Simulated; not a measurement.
Take a crystal in which Ta has been replaced by Nb on all its sites, with the cell rescaled by a rough guess (in some cases also distorted within its space group) and nothing relaxed:

```xyz
3
Lattice="3.0168 0.0000 0.0000 -1.5084 2.6126 0.0000 0.0000 0.0000 4.6478" Properties=species:S:1:pos:R:3 pbc="T T T"
Nb    1.5084    0.8709    3.3471
Nb    0.0000    1.7417    1.3007
N     0.0000    0.0000    0.0000
```

The calculation used DFT PBE, scalar-relativistic, plane waves, PAW.

Cutoff 420 eV; k points 18×18×10 on the computed 3-atom cell (Γ-centred); Gaussian smearing, width 0.10 eV; no spin polarisation.

(1) Will this cell want to expand or contract, and how hard?

(2) Is it a metal on this mesh?

(3) What is its energy against the elements in their standard states?

Spin polarisation was left out, and a magnetic state may lie lower.

Results:

(1) The pressure is 34.9 GPa (positive in compression), so the cell would expand.

(2) Yes, a band crosses the Fermi level.

(3) -0.477 eV/atom at this unrelaxed geometry, with the elements in the same functional.

Run times: 3 timed runs behind this took 4 to 12 s of wall time each, on one thread (processor not recorded). For example: PBE single point, 12 s. The program was a development build.
